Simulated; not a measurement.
# NiCl2 (C2/m): exchange couplings and spin waves

Aim: map the magnet NiCl2 (C2/m) on a Heisenberg model by the force theorem, and read spin waves, ordering temperature and anisotropy.

Method: DFT PBE+U (U_eff = 7.2 eV on Ni 3d), scalar-relativistic, plane waves, PAW.

4 further runs of the same task are left out: 4 set aside as unsound or not needed. Runs told in other sessions of the task aren't counted.

### Step 1. Starting point

It takes space group R-3m (No. 166, trigonal). Conventional cell: a = 3.513 Å, b = 3.513 Å, c = 17.481 Å, α = 90.00°, β = 90.00°, γ = 120.00°. Ni (site symmetry -3m) has 6 Cl at 2.43 Å in its first shell of neighbours. Cl (site symmetry 3m) has 3 Ni at 2.43 Å in its first shell of neighbours.

Coordinates:

```cif
data_structure
_symmetry_space_group_name_H-M 'R-3m:H'
_symmetry_Int_Tables_number 166
_cell_length_a 3.5134
_cell_length_b 3.5134
_cell_length_c 17.4807
_cell_angle_alpha 90.000
_cell_angle_beta 90.000
_cell_angle_gamma 120.000
_cell_volume 186.87
loop_
_atom_site_label
_atom_site_type_symbol
_atom_site_symmetry_multiplicity
_atom_site_Wyckoff_symbol
_atom_site_fract_x
_atom_site_fract_y
_atom_site_fract_z
_atom_site_occupancy
Ni1 Ni 3 a 0.00000 0.00000 0.00000 1
Cl1 Cl 6 c 0.33333 0.66667 0.92314 1
```

Origin of the cell: volume kept, shape and atoms relaxed. An earlier run on this cell at PBE+U (U_eff = 7.2 eV on Ni 3d) gave 1.72 GPa at 20.764 Å³/atom (8×8×4 mesh), gap on the mesh 3.38 eV, spin moments in the atoms' spheres Ni 1.72; Cl 0.10 μB.

### Step 2. Exchange couplings, spin waves and anisotropy by the force theorem

File input.yaml:

```yaml
crystal:
  lattice:
    - [3.0426781867, -1.756727889, 0.0021821494]
    - [3.0426781867, 1.756727889, 0.0021821494]
    - [-2.0338232836, 0.0, 5.8254509263]
  atoms:
    - { symbol: Ni, position: [0.0, 0.0, 0.0], spin: 1.9 }
    - { symbol: Cl, position: [0.2564279456, 0.2564279456, 0.7694140057] }
    - { symbol: Cl, position: [0.7435720544, 0.7435720544, 0.2305859943] }
basis:
  ecutwfc: 420
  ecutrho_ratio: 4
kpoints:
  mp_grid: { grid: [8, 8, 4] }
  band_path:
    path:
      - [[0.0, 0.0, 0.0], [-0.34344793, 0.34344793, 0.0]]
      - [[-0.65655207, -0.34344793, 0.0], [-0.5, -0.5, 0.0], [0.0, 0.0, 0.0], [-0.5, -0.5, 0.5], [-0.6868677, -0.3131323, 0.5]]
      - [[-0.3131323, 0.3131323, 0.5], [0.0, 0.0, 0.5], [0.0, 0.0, 0.0]]
      - [[-0.5, 0.0, 0.5], [0.0, 0.0, 0.0], [-0.5, 0.0, 0.0]]
    npoints: 6
hamiltonian:
  xc: pbe
  hubbard: { sites: [{ species: Ni, l: d, u_eff: 7.2 }] }
scf:
  occupations: { method: gaussian, width: 0.05 }
  lower_state_search: "off"
output:
  forces: true
  stress: true
  eigenvalues: true
  populations: true
  hubbard: { sites: [{ species: Ni, l: d }] }
  eigenstates:
    nscf_kmesh: { grid: [8, 8, 4] }
    top_band: c41
    exchange_couplings: { magnetic: [{ site: 0 }] }
    magnetocrystalline_anisotropy: {}
magnetization:
  spin_polarized: true
checkpoint:
  read: start.run
  write: ck
  compress: false
  write_wavefunctions: false
  write_every: 100000
```

It reads its starting density from start.run, saved by an earlier run on this cell.

The run is started by

```sh
$ dft run input.yaml --threads 4 --pin off --max-ram 9216MiB --backend cpu --events-out ev --progress --plain --runs-dir out
```

What it wrote:

```text
Warning: checkpoint.read: spin seed differs: saved 908e95afe414…, current 5470b48913e8…; the loaded state replaces the seed-built initial guess (but the starting_ns of a DFT+U solve that opens without the state's occupation matrices), so the run may converge into the producing seed's basin, or, where the symmetry group that follows from this deck's starting moments and starting_ns does not hold the saved magnetisation, lose that magnetisation at its first build. Where atoms have moved since the state was saved, this difference can also decide whether moments are moved with them. A self-consistent run of this deck without the state starts from its starting moments and, under a DFT+U term, its starting_ns
Warning: RAYON_NUM_THREADS=4 ignored (pool sized by the plan → 4); use --threads N
Ni: projections on atomic orbitals take those of the free atom [Ne] 3s2 3p6 3d8 4s2, of charge +0.00 (hamiltonian.pseudopotentials.projection_atoms); the dataset's partial waves leave at most 1.6e-6 of an orbital's norm unspanned inside its sphere
Cl: projections on atomic orbitals take those of the free atom [Ne] 3s2 3p5, of charge +0.00 (hamiltonian.pseudopotentials.projection_atoms); the dataset's partial waves leave at most 2.1e-7 of an orbital's norm unspanned inside its sphere
Engine: dft, x86_64-unknown-linux-gnu
Pseudopotentials: kind: paw
Pseudopotential: Ni, paw, valence charge 18, recommended cutoff 420 eV (normal), Ni.paw
Pseudopotential: Cl, paw, valence charge 7, recommended cutoff 420 eV (normal), Cl.paw
Functional definition: PBE
  parameter kappa = 0.804
  parameter beta = 0.06672455060314922
  exchange = pbe_x(kappa = kappa, mu = beta*pi^2/3)
  correlation = pbe_c(beta = beta)
Crystal: 3 atoms, lattice volume = 62.291 Å³
Basis set: ecut = 420 eV, 1219 PW (Γ), exchange–correlation on 48×48×90 points (8 copies of the dense FFT grid, shifted against one another)
Bands: 21, of which v1, the nominal top of the filled ones, is band 16 counted from 1 (15 counted from 0)
Symmetry: 4 space group operations
Space group: C2/m (ITA 12), of the structure as read, at distance tolerance 4.0e-5 Å
Magnetic group: BNS 12.58 (UNI 65), of the structure as read, at distance tolerance 4.0e-5 Å
k-points: 78 of 256
Non-local potential: Ni, projectors of the file, l = 0: 3, l = 1: 2, l = 2: 3, l = 3: 1
Non-local potential: Cl, projectors of the file, l = 0: 2, l = 1: 2, l = 2: 2
PAW form: soft (Blöchl's): semilocal exchange-correlation on the pseudo side does not see the compensation charge
PAW one-centre angular grid: Ni, 590 points (default); XC on 64 Gauss nodes
PAW one-centre angular grid: Cl, 110 points (default); XC on 64 Gauss nodes
Initial density: read from a saved state, or passed on in memory by an earlier SCF of this step, an earlier step, the calling program or the single point that the run made first
Stability of the state it starts from, as read at its close in the collinear treatment: not read negative (Ritz values of 1 − χ₀K, real part plus size of imaginary part, from 0.26 to 0.96, by its mixing steps under the symmetry group of the SCF that read it); its run was given moments
Starting moments: Σ|m| = 1.9 μB on 1 of 3 sites; this step starts from the density that it was given
Initial wavefunctions: pseudopotential atomic-orbital guess
Functional: x = pbe(κ = 0.804, μ = 0.2195149727645171), c = pbe(β = 0.06672455060314922)
iter 1 solved again at ethr=1.93e-7 eV; its pass at ethr=3.10e-3 eV (dr2=6.18e-5 eV) is discarded
SCF iter   1: F=—  HF=-7999.288037 eV  |F-HF|=—  |Δ(HF+E_count)|=         —  Δρ=5.34e-7 (↑3.74e-7 ↓5.34e-7)  dr2=1.05e-9  dr2_m=2.59e-11  M=2.000 μB ∫|m|=2.030 μB  β_m=0.30  ethr=1.93e-7  ⟨swp⟩=3.1  Hψ=24007  notcnv=0
eigensolver tolerance schedule: the retry pair's looser diagonalisation over-reported the residual by 58879.85 of it (diagonalisation noise at an unbounded share of the residual, at the tolerance the schedule requests for it); recorded, not acted on — ethr = c·dr2/N_el stays at c = 1.0e-1
preconditioner: auto → none  [insulator: Δε(μ)=3.381 eV  Ē_g=12.662 eV  σ=0.050 eV  W_gap=1.00  n_scr=16 (ndim 8)  ℏωp=23.0 eV  f_vac=0.126  D(μ)=0.00/eV (n_scr^D=0)  ε∞_Penn≈4.3]
SCF iter   2: F=-7999.288037 eV  HF=-7999.288037 eV  |F-HF|=2.20e-10  |Δ(HF+E_count)|=   9.25e-8  Δρ=5.83e-7 (↑2.04e-7 ↓5.83e-7)  dr2=4.47e-10  dr2_m=3.36e-11  M=2.000 μB ∫|m|=2.030 μB  ethr=3.28e-12  ⟨swp⟩=6.4  Hψ=15117  notcnv=0
SCF 1 converged in 2 iterations: F = -7999.288037 eV  dr2 = 4.47e-10
NSCF: frozen V_eff on 58 k-points
NSCF: frozen V_eff on 78 k-points
Magnetocrystalline anisotropy: 0 of 78 k-points coupled
Magnetocrystalline anisotropy: 64 of 78 k-points coupled
Magnetocrystalline anisotropy: 78 of 78 k-points coupled
WARN: output.eigenstates.magnetocrystalline_anisotropy: its error can be most of it. The directions' energies differ by 5.37e-6 eV, and taking the induced magnetisation to first order in the spin–orbit coupling leaves an estimated error of 5.39e-5 eV. Compare self-consistent runs with magnetization.spin_orbit
Exchange couplings: 0 of 2 parts done
Exchange couplings: 1 of 2 parts done
Exchange couplings: 0 of 4 parts done
Exchange couplings: 1 of 4 parts done
Exchange couplings: 2 of 4 parts done
Exchange couplings: 3 of 4 parts done
SCF converged after 2 iterations
Magnetization: 2.0000 μB (17.0000 up, 15.0000 down)
Absolute magnetization: 2.0281 μB (∫|ρ↑−ρ↓|, with the PAW one-centre terms)
Spin contamination: 0.0020 ħ² per cell (⟨S²⟩ above its minimum at these occupations)
Per-site moments (μB) at R_I (Å): [(1.724897535656723, 1.0036502465943207), (0.10460175884466473, 1.0036502465943207), (0.10460175884466456, 1.0036502465943207)]
Free energy (F): -7999.288037 eV
Harris-Foulkes:  -7999.288037 eV  (|F-HF|=2.20e-10)
Internal energy: -7999.288037 eV  (E = F + TS)
E sigma→0 (E₀):  -7999.288037 eV
Fermi energy:    5.788645 eV
--- Per-component energies (eV) ---
  E_band       = -577.648350
  E_kinetic    = 595.381102
  E_local      = -6292.105770  (includes V_loc(G=0)·N_el)
  E_nonlocal   = 696.828939
  E_hartree    = 2658.719104
  E_xc         = -295.868011
  E_vxc        = -349.114408  (∫ρ·V_xc dr)
  E_hubbard    = 0.953310  (on-site DFT+U / exact-exchange correction)
  E_vhub       = -27.876310  (the Hubbard potential's part of the band-sum identity)
  E_paw        = -2948.787546  (= ΣΔE_a)
  E_vpaw       = -518.198907  (= ΣTr[D̂ρ^β])
  E_aug_tail   = 0.000699  (compensation charges beyond the density's cutoff)
  E_ewald      = -2414.409864
  E_smearing   = -0.000000  (= −TS)
  E_closure    = -0.000000  (closes the sum)
  Σ components = -7999.288037   (vs F -7999.288037, Δ=0.00e0)
--- Forces (eV/Å), atoms counted from 1 ---
  atom   1  Ni     0.00000000     0.00000000     0.00000000
  atom   2  Cl     0.00001779     0.00000000     0.00221036
  atom   3  Cl    -0.00001779     0.00000000    -0.00221036
  max |Σ_I F_I| component: 0.00e0 eV/Å
--- Stress (GPa, compression-positive) ---
        1.700803       0.000000       0.000753
        0.000000       1.698694      -0.000000
        0.000718      -0.000000       1.747128
  P = ⅓ Tr σ = 1.7155 GPa (17.155 kbar)
--- Band table (eV; the first three rows and the last of 156) ---
  k-point 0 ↑: bands = ["-100.2567", "-60.6229", "-60.6228", "-60.5883", "-10.4434", "-9.4242", "-2.9479", "-2.9479", "-1.9845", "-1.5097", "-1.5097", "0.8069", "3.5878", "3.5880", "3.7673", "4.0282", "4.0283", "9.2826", "11.0080", "13.8726", "13.8729"]
  k-point 1 ↑: bands = ["-100.2567", "-60.6229", "-60.6228", "-60.5883", "-10.3853", "-9.5076", "-2.9469", "-2.9468", "-1.9238", "-1.5098", "-1.5098", "1.0470", "3.2377", "3.5469", "3.5470", "4.0662", "4.0662", "9.8259", "11.0892", "13.9799", "13.9802"]
  k-point 2 ↑: bands = ["-100.2567", "-60.6229", "-60.6228", "-60.5883", "-10.3146", "-9.6031", "-2.9458", "-2.9458", "-1.8658", "-1.5100", "-1.5099", "1.4607", "2.5713", "3.5112", "3.5113", "4.0988", "4.0990", "10.4238", "11.1493", "14.0997", "14.0999"]
  k-point 77 ↓: bands = ["-98.0693", "-58.4824", "-58.4808", "-58.4626", "-9.3014", "-9.1487", "-1.2961", "-0.5050", "-0.3062", "0.8407", "0.9087", "2.3936", "2.5512", "2.7196", "2.8011", "7.6939", "7.7486", "10.6150", "12.2326", "14.0158", "14.2895"]
Occupation matrices written to <dir>
--- Löwdin populations: 3 sites ---
  site symbol       q [e]    m [muB]
     0     Ni     16.8695     1.6988
     1     Cl      7.4816     0.1502
     2     Cl      7.4816     0.1502
  spilling = 0.005229 (of n_electrons = 32.000000)
--- Occupation matrices: 1 shell (run DFT+U table (all-electron-ortho-atomic); ε = 7.22e-3) ---
  Ni0 d_3D: site group C2h (2/m)
  Ni0 d_3D up     Tr n = 4.9919  λ = 0.998 0.998 0.998 0.998 0.999  [5× z2 0.20 (T2g 0.60) Ag(0.60)]
  Ni0 d_3D dn     Tr n = 3.2811  λ = 0.145 0.145 0.997 0.997 0.997  [2× yz 0.33 (Eg 1.00) Ag(0.50) | 3× z2 0.33 (T2g 1.00) Ag(0.67)]
  Tr n, λ and their labels are of the run-group-symmetrised matrices; stabiliser: 4 of 8 elements of G0×{1,Θ} (closed), max defect 1.1e-15 at τ = 1.5e-3
```

Run time: 2.5 min. Hardware: 4 threads of Intel Xeon at 2.50GHz (Skylake/Cascade Lake), shared host; peak memory 1.3 GiB.

This gives: volume 20.764 Å³/atom, pressure 1.72 GPa, gap on the mesh 3.38 eV, spin moments in the atoms' spheres Ni 1.72; Cl 0.10 μB.

The couplings, shell by shell. The energy is minus the sum of J e_i·e_j over ordered pairs of unit vectors, so each pair counts twice and positive J favours parallel moments:

| atom | partner | distance (Å) | neighbours | J (meV) |
| --- | --- | --- | --- | --- |
| Ni1 | Ni1 | 3.51 | 4 | 0.788 |
| Ni1 | Ni1 | 3.51 | 2 | 0.787 |
| Ni1 | Ni1 | 6.08 | 6 | 0.011 |
| Ni1 | Ni1 | 6.17 | 6 | 0.004 |
| Ni1 | Ni1 | 7.03 | 6 | -0.182 |
| Ni1 | Ni1 | 7.10 | 2 | -0.053 |
| Ni1 | Ni1 | 7.10 | 4 | -0.053 |
| Ni1 | Ni1 | 7.92 | 4 | -0.004 |
| Ni1 | Ni1 | 7.92 | 4 | -0.004 |
| Ni1 | Ni1 | 7.92 | 4 | -0.004 |
| Ni1 | Ni1 | 9.30 | 12 | 0.000 |
| Ni1 | Ni1 | 9.35 | 4 | 0.000 |
| Ni1 | Ni1 | 9.35 | 4 | 0.000 |
| Ni1 | Ni1 | 9.35 | 4 | 0.000 |

Spin-wave energies at the named points (meV):

```
point  modes
    Γ   0.00
    C  10.24
   C2  10.24
   Y2  12.61
    Γ   0.00
   M2  11.38
    D  10.25
   D2  10.25
    A  -1.39
    Γ   0.00
   L2  12.60
    Γ   0.00
   V2  11.37
```

Anisotropy by the force theorem, counted from the first direction:

```csv
direction,energy (meV/cell),spread over meshes (meV/cell)
"(1.00, 0.00, 0.00)",0.0000,0.000
"(0.00, 0.00, -1.00)",0.0053,0.000
"(0.00, 1.00, 0.00)",-0.0001,0.000
"(0.71, 0.00, -0.71)",0.0028,0.000
"(0.71, 0.00, 0.71)",0.0027,0.000
"(0.36, 0.80, -0.48)",0.0012,0.000
```

### Step 3. Results

| quantity | value |
| --- | --- |
| strongest shell | Ni–Ni at 3.51 Å, J = 0.788 meV × 4 |
| highest spin wave on the path | 12.6 meV |
| mean-field ordering temperature | 31 K at q = (0.00, 0.00, -0.50) |
| anisotropy | not resolved |

In words: The shell that weighs most is Ni–Ni at 3.51 Å and favours parallel moments. A spin-wave branch goes negative, so this collinear order is unstable against turning the moments. Mean-field theory leaves out fluctuations and tends to put the ordering too high. The program gives no random-phase temperature (state not lowest). The couplings belong to the order typed, which need not be the compound's real one. The anisotropy, 0.0054 meV per cell, is doubted by the run, so no easy axis is named. With a Hubbard U or exact exchange the result depends on the state in which the open shell ends, and a lower one can't be excluded. No dispersion term is included, so distances between weakly bound layers or units are the least certain numbers.
